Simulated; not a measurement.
**TlBiTe2: 15 steps of 3.0 fs from 300 K**

The calculation used DFT, PBEsol, all-electron LAPW, scalar-relativistic.

Command: `dft run input.yaml --threads 2 --pin off --max-ram 6144MiB --backend cpu --events-out ev --progress --plain --runs-dir out` The run took 23 min on 2 threads of Arm Neoverse V1 (shared host), peak memory 0.97 GiB.

```yaml
crystal:
  lattice:
    - [2.2633308437, 1.3067346719, 7.7058774315]
    - [-2.2633308437, 1.3067346719, 7.7058774315]
    - [0.0, -2.6134693437, 7.7058774315]
  atoms:
    - { symbol: Tl, position: [0.0, 0.0, 0.0] }
    - { symbol: Bi, position: [0.5, 0.5, 0.5] }
    - { symbol: Te, position: [0.75, 0.75, 0.75] }
    - { symbol: Te, position: [0.25, 0.25, 0.25] }
kpoints:
  mp_grid: { grid: [5, 5, 5] }
scf:
  occupations: { method: fermi_dirac, width: 0.08 }
hamiltonian:
  xc: pbesol
  pseudopotentials: { kind: all_electron, lapw: { basis_error: 0.001 } }
output:
  forces: true
  stress: true
md:
  timestep: 3.0
  n_steps: 15
  ensemble: nve
  temperature: 300
  initial_velocities: maxwell_boltzmann
  seed: 640941
```

No spin–orbit coupling, which matters for the heavy atoms here.

The geometry is COD entry 2310403, unchecked; take it as a test cell. Its inner coordinates are ideal values, not refined ones.

Each frame lists Cartesian positions (Å) and forces (eV/Å). Free energies count from the first step, -1505792.0981 eV.

Step 0 (t = 0.0 fs): E = 0.0 meV, T = 300 K, conserved energy 0.0 meV

```
Tl    0.0000    0.0000    0.0000     0.000   0.000   0.000
Bi    0.0000    0.0000   11.5588     0.000   0.000   0.000
Te    0.0000    0.0000   17.3382     0.000   0.000   0.832
Te    0.0000    0.0000    5.7794     0.000   0.000  -0.832
```

Step 1 (t = 3.0 fs): E = -0.7 meV, T = 302 K, conserved energy 0.0 meV

```
Tl    0.0013   -0.0005    0.0006    -0.004   0.000   0.013
Bi    0.0014    0.0038   11.5644     0.000  -0.002  -0.029
Te   -0.0020   -0.0018   17.3337     0.001  -0.002   0.837
Te   -0.0024   -0.0036    5.7739     0.003   0.004  -0.821
```

Step 2 (t = 6.0 fs): E = -2.0 meV, T = 305 K, conserved energy 0.0 meV

```
Tl    0.0026   -0.0010    0.0011    -0.007   0.000   0.026
Bi    0.0028    0.0076   11.5700     0.000  -0.004  -0.059
Te   -0.0040   -0.0036   17.3297     0.002  -0.005   0.840
Te   -0.0047   -0.0072    5.7678     0.005   0.009  -0.806
```

Step 3 (t = 9.0 fs): E = -4.0 meV, T = 310 K, conserved energy 0.0 meV

```
Tl    0.0039   -0.0014    0.0017    -0.011   0.000   0.038
Bi    0.0043    0.0113   11.5756     0.000  -0.007  -0.089
Te   -0.0060   -0.0054   17.3263     0.003  -0.008   0.840
Te   -0.0071   -0.0109    5.7611     0.008   0.014  -0.789
```

Step 4 (t = 12.0 fs): E = -6.5 meV, T = 317 K, conserved energy 0.0 meV

```
Tl    0.0051   -0.0019    0.0023    -0.015   0.000   0.051
Bi    0.0057    0.0151   11.5811    -0.001  -0.010  -0.121
Te   -0.0081   -0.0072   17.3235     0.003  -0.010   0.837
Te   -0.0095   -0.0145    5.7540     0.012   0.020  -0.767
```

Step 5 (t = 15.0 fs): E = -9.6 meV, T = 325 K, conserved energy 0.0 meV

```
Tl    0.0064   -0.0024    0.0029    -0.018   0.000   0.063
Bi    0.0071    0.0189   11.5866    -0.002  -0.013  -0.153
Te   -0.0101   -0.0090   17.3213     0.004  -0.013   0.831
Te   -0.0118   -0.0180    5.7463     0.016   0.027  -0.741
```

Step 6 (t = 18.0 fs): E = -13.1 meV, T = 334 K, conserved energy 0.0 meV

```
Tl    0.0077   -0.0029    0.0035    -0.021   0.000   0.075
Bi    0.0085    0.0226   11.5920    -0.003  -0.018  -0.186
Te   -0.0121   -0.0108   17.3196     0.005  -0.016   0.823
Te   -0.0141   -0.0216    5.7381     0.020   0.034  -0.712
```

Step 7 (t = 21.0 fs): E = -16.9 meV, T = 343 K, conserved energy 0.0 meV

```
Tl    0.0089   -0.0033    0.0042    -0.025   0.000   0.086
Bi    0.0099    0.0264   11.5973    -0.005  -0.023  -0.221
Te   -0.0141   -0.0127   17.3184     0.005  -0.019   0.813
Te   -0.0165   -0.0252    5.7294     0.025   0.042  -0.679
```

Step 8 (t = 24.0 fs): E = -20.8 meV, T = 354 K, conserved energy 0.0 meV

```
Tl    0.0102   -0.0038    0.0049    -0.028   0.000   0.097
Bi    0.0113    0.0301   11.6026    -0.008  -0.029  -0.256
Te   -0.0161   -0.0145   17.3179     0.005  -0.022   0.800
Te   -0.0188   -0.0287    5.7202     0.030   0.051  -0.641
```

Step 9 (t = 27.0 fs): E = -25.0 meV, T = 365 K, conserved energy 0.0 meV

```
Tl    0.0114   -0.0043    0.0056    -0.031   0.000   0.108
Bi    0.0127    0.0339   11.6077    -0.011  -0.036  -0.294
Te   -0.0181   -0.0164   17.3178     0.006  -0.025   0.786
Te   -0.0211   -0.0322    5.7107     0.036   0.061  -0.599
```

Step 10 (t = 30.0 fs): E = -29.2 meV, T = 375 K, conserved energy -0.1 meV

```
Tl    0.0126   -0.0048    0.0064    -0.034   0.000   0.117
Bi    0.0141    0.0376   11.6127    -0.016  -0.044  -0.333
Te   -0.0201   -0.0183   17.3183     0.006  -0.027   0.769
Te   -0.0233   -0.0356    5.7007     0.043   0.071  -0.554
```

Step 11 (t = 33.0 fs): E = -33.2 meV, T = 386 K, conserved energy -0.1 meV

```
Tl    0.0138   -0.0053    0.0073    -0.037   0.001   0.126
Bi    0.0155    0.0413   11.6176    -0.021  -0.054  -0.373
Te   -0.0220   -0.0202   17.3194     0.007  -0.030   0.751
Te   -0.0256   -0.0390    5.6903     0.051   0.083  -0.505
```

Step 12 (t = 36.0 fs): E = -37.1 meV, T = 396 K, conserved energy -0.1 meV

```
Tl    0.0150   -0.0057    0.0082    -0.039   0.001   0.135
Bi    0.0169    0.0449   11.6224    -0.027  -0.064  -0.415
Te   -0.0240   -0.0221   17.3209     0.007  -0.032   0.732
Te   -0.0278   -0.0423    5.6796     0.059   0.095  -0.451
```

Step 13 (t = 39.0 fs): E = -40.6 meV, T = 405 K, conserved energy -0.1 meV

```
Tl    0.0162   -0.0062    0.0091    -0.042   0.001   0.143
Bi    0.0183    0.0486   11.6269    -0.034  -0.076  -0.458
Te   -0.0260   -0.0240   17.3230     0.008  -0.034   0.710
Te   -0.0299   -0.0456    5.6686     0.068   0.109  -0.395
```

Step 14 (t = 42.0 fs): E = -43.7 meV, T = 413 K, conserved energy -0.1 meV

```
Tl    0.0173   -0.0067    0.0101    -0.044   0.001   0.150
Bi    0.0197    0.0522   11.6313    -0.042  -0.089  -0.502
Te   -0.0280   -0.0260   17.3255     0.009  -0.035   0.687
Te   -0.0320   -0.0488    5.6573     0.078   0.123  -0.335
```

Step 15 (t = 45.0 fs): E = -46.1 meV, T = 419 K, conserved energy -0.1 meV

```
Tl    0.0185   -0.0072    0.0112    -0.046   0.001   0.156
Bi    0.0210    0.0558   11.6354    -0.051  -0.104  -0.547
Te   -0.0299   -0.0280   17.3285     0.009  -0.036   0.663
Te   -0.0341   -0.0519    5.6458     0.088   0.138  -0.272
```

Problem. What is the mean temperature over the last 8 frames?

Solution. 389 K; so short a run of so small a cell isn't equilibrated.
